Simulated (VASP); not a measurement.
Write the native input for VASP 6.6.1 that does the following.

* Task: single point
* Functional: PBEsol
* Potentials or basis: VASP PAW PBE potentials, release 64 (Zr_sv, Cu_pv)
* Cutoff: 520 eV
* k mesh: 8 × 8 × 8
* Occupations: gaussian, width 0.1 eV
* Spin: no spin polarisation
* Further INCAR settings: ALGO = Normal; EDIFF = 1e-06

The structure of ZrCu lies in POSCAR:

```
ZrCu
1.0
    3.2526642500      0.0000000000      0.0000000000
    0.0000000000      3.2526642500      0.0000000000
    0.0000000000      0.0000000000      3.2526642500
Zr Cu
1 1
Cartesian
    1.6263321250      1.6263321250      1.6263321250
    0.0000000000      0.0000000000      0.0000000000
```

The cell comes from a database or a generator and needn't be the stable form of this composition.

One way to write it, as run:

INCAR

```
SYSTEM = ZrCu
PREC = Accurate
ENCUT = 520
EDIFF = 1E-6
ISMEAR = 0
SIGMA = 0.1
LREAL = .False.
LASPH = .True.
NELM = 80
ALGO = Normal
ISIF = 2
LWAVE = .False.
LCHARG = .False.
GGA = PS
```

KPOINTS

```
Automatic mesh
0
Gamma
  8 8 8
  0 0 0
```

Potentials or basis: VASP PAW PBE potentials, release 64 (Zr_sv, Cu_pv).

Launch:

```bash
$ cat potpaw_PBE.64/Zr_sv/POTCAR potpaw_PBE.64/Cu_pv/POTCAR > POTCAR
$ mpirun -np 1 vasp_std > vasp.out
```

Results of the run:

The pressure is -3.7 GPa. The band gap on the k mesh is none (metal or under the smearing width).

Caveat: the PAW data sets were made with another functional, which shifts forces and pressure a little.

Run time: 7.2 s on 1 thread of Intel(R) Xeon(R) 6975P-C (Granite Rapids), with other jobs on the host, peak memory 0.15 GiB.
